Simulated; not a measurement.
Geometry optimisation: input, command and trajectory.

```yaml
crystal:
  lattice:
    - [6.5886035087, -1.98, 0.0]
    - [6.5886035087, 1.98, 0.0]
    - [-1.9339234592, 0.0, 6.2998444468]
  atoms:
    - { symbol: Pd, position: [0.0, 0.0, 0.0] }
    - { symbol: Pd, position: [0.0, 0.0, 0.5] }
    - { symbol: Br, position: [0.973, 0.297, 0.3325] }
    - { symbol: Br, position: [0.703, 0.027, 0.1675] }
    - { symbol: Br, position: [0.027, 0.703, 0.6675] }
    - { symbol: Br, position: [0.297, 0.973, 0.8325] }
basis:
  ecutwfc: 420
kpoints:
  mp_grid: { grid: [10, 10, 6] }
hamiltonian:
  xc: pbe
  dispersion: d3bj
scf:
  occupations: { method: gaussian, width: 0.02 }
output:
  forces: true
  stress: true
  eigenvalues: true
relax:
  adjacent_minimum: "off"
  f_tol: 0.01
  max_steps: 40
```

```bash
dft run input.yaml --threads 1 --pin off --max-ram 2560MiB --backend cpu --events-out ev --progress --plain --runs-dir out
```

Method: DFT PBE+D3(BJ), scalar-relativistic, plane waves, PAW.

Of 4 frames 4 are shown, positions in Å and forces in eV/Å; the SCF threshold varies from step to step.

```xyz
6
Lattice="6.5886 -1.9800 0.0000 6.5886 1.9800 0.0000 -1.9339 0.0000 6.2998" Properties=species:S:1:pos:R:3:forces:R:3 pbc="T T T" step=1 free_energy_over_end_meV_per_atom=6.09
Pd    0.0000    0.0000    0.0000    0.0000    0.0000    0.0000
Pd   -0.9670    0.0000    3.1499    0.0000    0.0000    0.0000
Br    7.7245   -1.3385    2.0947   -0.0939    0.0390   -0.2806
Br    4.4857   -1.3385    1.0552    0.0939    0.0390    0.2806
Br    3.5188    1.3385    4.2051    0.0939   -0.0390    0.2806
Br    6.7575    1.3385    5.2446   -0.0939   -0.0390   -0.2806
6
Lattice="6.5886 -1.9800 0.0000 6.5886 1.9800 0.0000 -1.9339 0.0000 6.2998" Properties=species:S:1:pos:R:3:forces:R:3 pbc="T T T" step=2 free_energy_over_end_meV_per_atom=0.70
Pd    0.0000    0.0000    0.0000    0.0000    0.0000    0.0000
Pd   -0.9670    0.0000    3.1499    0.0000    0.0000    0.0000
Br    7.6962   -1.2838    2.0513    0.1073    0.0637    0.0374
Br    4.5141   -1.2838    1.0986   -0.1073    0.0637   -0.0374
Br    3.5471    1.2838    4.2486   -0.1073   -0.0637   -0.0374
Br    6.7292    1.2838    5.2012    0.1073   -0.0637    0.0374
6
Lattice="6.5886 -1.9800 0.0000 6.5886 1.9800 0.0000 -1.9339 0.0000 6.2998" Properties=species:S:1:pos:R:3:forces:R:3 pbc="T T T" step=3 free_energy_over_end_meV_per_atom=0.07
Pd    0.0000    0.0000    0.0000    0.0000    0.0000    0.0000
Pd   -0.9670    0.0000    3.1499    0.0000    0.0000    0.0000
Br    7.7002   -1.2668    2.0510    0.0178    0.0194    0.0139
Br    4.5101   -1.2668    1.0989   -0.0178    0.0194   -0.0139
Br    3.5431    1.2668    4.2488   -0.0178   -0.0194   -0.0139
Br    6.7332    1.2668    5.2009    0.0178   -0.0194    0.0139
6
Lattice="6.5886 -1.9800 0.0000 6.5886 1.9800 0.0000 -1.9339 0.0000 6.2998" Properties=species:S:1:pos:R:3:forces:R:3 pbc="T T T" step=4 free_energy_over_end_meV_per_atom=0.00
Pd    0.0000    0.0000    0.0000    0.0000    0.0000    0.0000
Pd   -0.9670    0.0000    3.1499    0.0000    0.0000    0.0000
Br    7.6983   -1.2552    2.0518    0.0032    0.0006   -0.0016
Br    4.5120   -1.2552    1.0981   -0.0032    0.0006    0.0016
Br    3.5450    1.2552    4.2480   -0.0032   -0.0006    0.0016
Br    6.7313    1.2552    5.2017    0.0032   -0.0006   -0.0016
```

Time: 3.8 min on 1 thread of Arm Neoverse V1, with other jobs on the host, peak memory 0.94 GiB.